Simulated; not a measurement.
## S on an O site in BaTiO3

Computed with a plane-wave PAW code (scalar-relativistic, PAW set soft_2): PBE, no spin polarisation, 420 eV cutoff, k-mesh 2×2×2 shifted by half a step.

The relaxed host crystal (Kohn–Sham gap 2.39 eV):

```
Ba Ti O
1.0
     3.97251    0.00000    0.00000
     0.00000    2.89044    2.91539
     0.00000   -2.89044    2.91539
Ba Ti O
1 1 3
Direct
  0.00000 0.00828 0.00828
  0.50000 0.52446 0.52446
  0.50000 0.97317 0.48994
  0.50000 0.48994 0.97317
  0.00000 0.48406 0.48406
```

Supercell of 30 atoms, rows of the matrix [[1,-1,-1],[-1,-1,-1],[0,1,-2]] times the cell vectors; S on an O site at (0.500, 0.973, 0.490) in fractions of the cell above. Atoms are relaxed at the host's cell.

Question: How does the lattice relax around the defect, and where do the electrons go?

Answer: Distances from the S atom (Å), by shell of the perfect crystal:

```
shell  perfect crystal  relaxed, charge 0
 1 Ti             1.85               2.29
 1 Ti             2.27               2.32
  1 O             2.79               2.97
 2 Ba             2.81               2.87
```

```csv
charge,gap of the cell on the mesh (eV),carriers
0,1.97,none in the bands
```

On this mesh the host's own supercell has a gap of 2.59 eV.

Formation energy of the neutral defect: 4.00 eV, taking atoms from and to the elements' standard states (no corrections for gases), so it belongs to those chemical potentials alone.

Caveats: semilocal functionals make gaps too small, which shifts levels too; small supercell, so energies and levels can be off by tenths of an eV; the atoms kept the symmetry of the start, so a distorted state could lie lower.

Sulfur pushes all the listed neighbours outwards, most strongly the Ti at the short end of the polar Ti–O–Ti link. The two unequal contacts of 1.85 and 2.27 Å become nearly equal Ti–S bonds of 2.29 and 2.32 Å, so the long–short alternation is almost lost at this site. The main reason is size: sulfide is much larger than oxide and cannot fit the short titanyl-like contact. Both bonds are still somewhat short for Ti–S, which suggests that the surrounding oxide lattice keeps the sulfur compressed.

Sulfur is isovalent with oxygen, so the substitution leaves no electrons or holes in the bands, and the two electrons that complete the oxide shell complete the sulfide shell instead. The gap nevertheless falls from 2.59 to 1.97 eV on the same mesh. Probably filled S 3p states, higher in energy than O 2p because sulfur is less electronegative, rise above the oxide valence band. The gap alone does not show how much a shift of the Ti 3d conduction edge, caused by the local displacements, contributes.

Cost: 4 of the runs behind this (inputs of 5 to 30 atoms) took 3.6 to 39 s of wall time each, on 8 threads of Arm Neoverse V1. For example: PBE single point (30 atoms), 3.6 s; PBE cell relaxation (5 atoms), 17 s; PBE relaxation (30 atoms), 39 s. Launch command: `dft run input.yaml --threads 8 --pin off --max-ram 16384MiB --backend cpu --events-out ev --progress --plain --runs-dir out`. The times give a sense of scale, and aren't a controlled comparison. The machines were shared, so the times are rough. The program was a development build.
